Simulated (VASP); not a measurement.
CsGeBr3:

```
Cs Ge Br
1.0
     3.96928    2.29167    3.33497
    -3.96928    2.29167    3.33497
     0.00000   -4.58333    3.33497
Cs Ge Br
1 1 3
Direct
  0.00130 0.00130 0.00130
  0.47708 0.47708 0.47708
  0.02867 0.50547 0.50547
  0.50547 0.50547 0.02867
  0.50547 0.02867 0.50547
```

The cell comes from a database or a generator and needn't be the stable form of this composition.

| Item | Value |
| --- | --- |
| Program | VASP 6.6.1 |
| Task | relaxation of cell and atoms |
| Functional | LDA |
| Potentials or basis | VASP PAW LDA potentials, release 64 (Cs_sv, Ge_d, Br) |
| Cutoff | 600 eV |
| k mesh | 6 × 6 × 5 |
| Occupations | gaussian, width 0.03 eV |
| Spin | no spin polarisation |

At the start: pressure -1.8 GPa; volume 36.40 Å³/atom.

Where does the relaxation end?

Over 20 steps the energy falls by 39.6 meV/atom and the volume is 31.27 Å³/atom (-14.1 %); space group R3m (No. 160, to 0.05 Å).

The path:
```
step  energy change (eV)  largest force (eV/Å)  pressure (GPa)  volume (Å³)
   1              0.0000                0.0863           -1.84       182.01
   2             -0.0861                0.4729           -0.59       171.20
   3             -0.0950                0.6439            0.00       166.93
   4             -0.1373                0.4495            0.04       163.39
   5             -0.1803                0.1710            0.69       154.86
   6             -0.1913                0.0244           -0.30       159.38
   7             -0.1920                0.0482           -0.10       158.51
   8             -0.1935                0.0460           -0.10       158.09
   9             -0.1954                0.0457           -0.01       157.19
  10             -0.1944                0.0471            0.23       155.37
  11             -0.1958                0.0466            0.10       156.51
  12             -0.1964                0.0249           -0.09       157.15
  13             -0.1964                0.0269           -0.07       157.10
  14             -0.1971                0.0191           -0.02       156.64
  15             -0.1974                0.0135            0.06       156.07
  16             -0.1976                0.0103           -0.06       156.60
  17             -0.1976                0.0109           -0.03       156.49
  18             -0.1976                0.0106           -0.05       156.52
  19             -0.1976                0.0109           -0.04       156.50
  20             -0.1978                0.0051            0.00       156.35
```

Final structure:
```xyz
5
Lattice="3.8067 2.1978 3.1146 -3.8067 2.1978 3.1146 0.0000 -4.3956 3.1146" Properties=species:S:1:pos:R:3 pbc="T T T"
Cs    0.0000    0.0000    0.0407
Ge    0.0000    0.0000    4.6752
Br   -1.9026   -1.0984    3.1560
Br    0.0000    2.1969    3.1560
Br    1.9026   -1.0984    3.1560
```

Run time: the LDA cell relaxation behind this (5 atoms in its input) took 41 min on 2 MPI ranks of Intel Xeon Platinum 8375C (Ice Lake). Launch command: `mpirun -np 2 vasp_std > vasp.out`. The host was shared with other jobs, which can slow a run.
